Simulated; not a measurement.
Crystal: TiPd.

```
Pd Ti
1.0
     3.18000    0.00000    0.00000
     0.00000    3.18000    0.00000
     0.00000    0.00000    3.18000
Pd Ti
1 1
Cartesian
  0.0000 0.0000 0.0000
  1.5900 1.5900 1.5900
```

Base run:

| Quantity | Value |
| --- | --- |
| Program | unnamed code |
| Functional | PBEsol |
| Potentials or basis | built-in PAW |
| Cutoff | 420 eV (not typed: the program's choice for these potentials) |
| k mesh | 6 × 6 × 6 |
| Occupations | fermi-dirac, width 0.05 eV |
| Spin | spin-orbit coupling, no magnetisation |

Its results: band gap on the k mesh none (metal or under the smearing width); pressure -7.3 GPa.

Q: The run is repeated on the same cell with these changes: functional from PBEsol to LDA. What comes out?

A: Band gap on the k mesh none (metal or under the smearing width); pressure -11.9 GPa.

LDA binds more tightly than PBEsol, so the same cell stands under less pressure.

Caveats: the PAW data sets come from PBE, with cores solved anew for the run's functional, which leaves a small shift of forces and pressure.

Wall-clock times with 2 atoms in the input: LDA band structure with spin-orbit coupling, 2.5 s; PBEsol band structure with spin-orbit coupling, 3.3 s. They ran on 2 threads of AMD EPYC 9R45 (Zen 5). Each time covers all that its run computed. The hosts were shared with other jobs. The program was a development build.
